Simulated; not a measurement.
CdTe: Pb on a Cd site

The calculation used DFT PBE, scalar-relativistic, plane waves, PAW. Settings: 420 eV cutoff, 2×2×2 k-mesh, shifted by half a step, Gaussian smearing of 0.01 eV, collinear spin in charge +1 alone.

Host crystal, relaxed:

```xyz
4
Lattice="4.6767 0.0000 0.0000 -2.3384 4.0502 0.0000 0.0000 0.0000 7.6655" Properties=species:S:1:pos:R:3 pbc="T T T"
Cd    0.0000    2.7001    0.0017
Cd    2.3384    1.3501    3.8344
Te    0.0000    2.7001    2.8729
Te    2.3384    1.3501    6.7056
```

Supercell of 48 atoms, rows in host cell vectors: 0 -2 -1; -2 0 -1; 2 2 -1. Atoms relax at the host's cell, keeping the symmetry that the supercell leaves at the site. The cell is small, so energies carry finite-size errors of tenths of an eV. The host's Kohn–Sham gap is 0.61 eV. Atoms are taken from and returned to the elements' standard states. Charged cells are corrected for image charges with the computed static dielectric tensor (mean 12.1) and aligned with the host's potential at far atoms (alignment terms reach 0.01 eV). No band-filling term is added, and the Fermi level counts from the host's valence band top.

Spin-orbit coupling is left out, which matters for the bands and energies of heavy elements.

Defect: Pb on a Cd site set at (0.333, 0.667, 0.000) of the host cell. Before relaxation its nearest neighbours are 4 Te at 2.87 Å.

| charge | E_f at the valence band top (eV) | over the neutral state (eV) | moment (μB) | largest move (Å) | atoms near the site |
| --- | --- | --- | --- | --- | --- |
| +2 | 0.94 | 0.19 | 0.00 | 0.11 | 3 Te at 2.94 Å, 1 Te at 2.95 Å |
| +1 | 0.65 | -0.10 | 1.00 | 0.18 | 3 Te at 3.04 Å, 1 Te at 3.05 Å |
| 0 | 0.75 | 0.00 | 0.00 | 0.26 | 3 Te at 3.11 Å, 1 Te at 3.12 Å |

Among the charges computed the stable one is +1 at the valence band top, changing to 0 at 0.10 eV. In charge +2 the extra carrier would gain by moving to a band edge of the host, so it isn't bound in the gap.

Timing: 7 of the runs behind this needed 3.5 s to 14 min of wall time each (median 2.2 min), on 1 to 4 threads of Intel Xeon 6975P-C (Granite Rapids) or Intel Xeon at 2.5 GHz (Skylake/Cascade Lake), where recorded. Among them: PBE single point, 2.2 min on 4 threads; PBE relaxation (3 runs), 4.4 to 14 min each on 4 threads. Launch command of the longest: `dft run input.yaml --threads 4 --pin off --max-ram 10240MiB --backend cpu --events-out ev --progress --plain --runs-dir out`. This isn't a like-for-like benchmark. Some machines were shared, and the program was a development build.
